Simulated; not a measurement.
input.yaml

```yaml
crystal:
  lattice:
    - [0.0, 2.5422164298, 2.5422164298]
    - [2.5422164298, 0.0, 2.5422164298]
    - [2.5422164298, 2.5422164298, 0.0]
  atoms:
    - { symbol: Th, position: [0.0, 0.0, 0.0] }
hamiltonian:
  xc: r2scan
  pseudopotentials:
    kind: paw
    paw:
      Th: "pseudopotentials/Th.paw"
basis:
  ecutwfc: 300
  fft_grid_basis: typed
kpoints:
  mp_grid: { grid: [11, 11, 11], shift: [0, 0, 0] }
magnetization:
  spin_polarized: false
scf:
  occupations: { method: fermi_dirac, width: 0.1 }
  lower_state_search: "off"
output:
  stress: true
```

Terminal output

```
Warning: basis.ecutwfc = 300 eV is below the records' recommended 500 eV, and the density's cutoff is lower with it unless basis.ecutrho_ratio is high enough to keep the records' density cutoff: compare with a run at a higher cutoff
Engine: dft, aarch64-unknown-linux-gnu
Pseudopotentials: kind: paw
Pseudopotential: Th, paw, valence charge 12, recommended cutoff 500 eV (meta_gga) 
Functional definition: r2SCAN
  parameter k0 = 0.174
  parameter k1 = 0.065
  parameter a1 = 4.9479
  exchange = r2scan_x(k0 = k0, k1 = k1, a1 = a1)
  correlation = r2scan_c
Crystal: 1 atoms, lattice volume = 32.860 Å³
Basis set: ecut = 300 eV, 387 PW (Γ), exchange–correlation on 96×96×96 points (64 copies of the dense FFT grid, shifted against one another)
Bands: 10, of which v1, the nominal top of the filled ones, is band 6 counted from 1 (5 counted from 0)
Symmetry: 48 space group operations
Space group: Fm-3m (ITA 225), of the structure as read, at distance tolerance 3.2e-5 Å
k-points: 56 of 1331
Non-local potential: Th, projectors of the file, l = 0: 3, l = 1: 2, l = 2: 2, l = 3: 3
PAW form: soft (Blöchl's): semilocal exchange-correlation on the pseudo side does not see the compensation charge
PAW frozen core: Th, regenerated for the run's functional (the file was generated under x = pbe(κ = 0.804, μ = 0.2195149727645171), c = pbe(β = 0.06672455060314922))
PAW one-centre angular grid: Th, 974 points (default); XC on 160 Gauss nodes
Initial density: superposition of atomic densities (neutral atoms: chi_scale 0, normalization atom), corrected by the library's trained network
Initial wavefunctions: pseudopotential atomic-orbital guess
Functional: x = r2scan, c = r2scan; τ floored in thin density (d = 2e-4 eV/Å³)
SCF iter   1: F=-13244.474159 eV  HF=-13244.437961 eV  |F-HF|=3.62e-2  |Δ(HF+E_count)|=         —  Δρ=8.03e-3  dr2=2.05e-2  dr2_τ=4.97e-3  ethr=1.77e-3  ⟨swp⟩=4.1  Hψ=2847  notcnv=0
SCF iter   2: F=-13244.487772 eV  HF=-13244.487170 eV  |F-HF|=6.02e-4  |Δ(HF+E_count)|=   4.92e-2  Δρ=4.51e-3  dr2=5.36e-3  dr2_τ=8.84e-5  ethr=1.71e-4  ⟨swp⟩=2.2  Hψ=1519  notcnv=0
SCF iter   3: F=-13244.490007 eV  HF=-13244.489891 eV  |F-HF|=1.17e-4  |Δ(HF+E_count)|=   2.72e-3  Δρ=6.41e-4  dr2=8.12e-5  dr2_τ=1.46e-5  ethr=4.46e-5  ⟨swp⟩=2.2  Hψ=1064  notcnv=0
SCF iter   4: F=-13244.490027 eV  HF=-13244.490025 eV  |F-HF|=1.32e-6  |Δ(HF+E_count)|=   1.35e-4  Δρ=9.77e-5  dr2=2.10e-6  dr2_τ=1.25e-7  ethr=6.77e-7  ⟨swp⟩=2.0  Hψ=892  notcnv=0
SCF iter   5: F=-13244.490027 eV  HF=-13244.490027 eV  |F-HF|=2.09e-7  |Δ(HF+E_count)|=   1.72e-6  Δρ=2.20e-5  dr2=1.03e-7  dr2_τ=3.33e-9  ethr=1.75e-8  ⟨swp⟩=2.0  Hψ=862  notcnv=0
SCF iter   6: F=-13244.490027 eV  HF=-13244.490027 eV  |F-HF|=1.15e-8  |Δ(HF+E_count)|=   2.49e-7  Δρ=5.47e-6  dr2=6.27e-9  dr2_τ=8.10e-10  ethr=8.33e-10  ⟨swp⟩=4.9  Hψ=1909  notcnv=0
SCF 1 converged in 6 iterations: F = -13244.490027 eV  dr2 = 6.27e-9
SCF converged after 6 iterations
Free energy (F): -13244.490027 eV
Harris-Foulkes:  -13244.490027 eV  (|F-HF|=1.15e-8)
Internal energy: -13244.444554 eV  (E = F + TS)
E sigma→0 (E₀):  -13244.467291 eV
Entropy (-TS):   -0.045474 eV (-45.474 meV/atom)
Fermi energy:    15.479467 eV
--- Per-component energies (eV) ---
  E_band       = -10.227696
  E_kinetic    = 224.067441
  E_local      = -322.854272  (includes V_loc(G=0)·N_el)
  E_nonlocal   = 156.759497
  E_hartree    = 79.583902
  E_xc         = -371.857199
  E_vxc        = -194.802448  (∫ρ·V_xc dr)
  E_paw        = -12075.385483  (= ΣΔE_a)
  E_vpaw       = -42.697012  (= ΣTr[D̂ρ^β])
  E_aug_tail   = -0.000007  (compensation charges beyond the density's cutoff)
  E_vtau       = 10.131773  (kinetic-family band-sum trace: ∫τ·v_τ [+ j·A + Jᵃ·Aᵃ] dr)
  E_ewald      = -934.906232
  E_core_change = 0.147799  (= ΣΔE_core)
  E_smearing   = -0.045474  (= −TS)
  E_closure    = -0.000000  (closes the sum)
  Σ components = -13244.490027   (vs F -13244.490027, Δ=0.00e0)
--- Stress (GPa, compression-positive) ---
       -1.291691       0.000000       0.000000
        0.000000      -1.291691      -0.000000
        0.000000      -0.000000      -1.291691
  P = ⅓ Tr σ = -1.2917 GPa (-12.917 kbar)
```

Launched by

```sh
dft run input.yaml --threads 2 --pin off --max-ram 5120MiB --backend cpu --events-out ev --progress --plain --runs-dir out
```

On 2 threads of Arm Neoverse V2 (shared host) this took about 1 s of wall time and 1.8 s of CPU time, with 0.33 GiB at the peak.
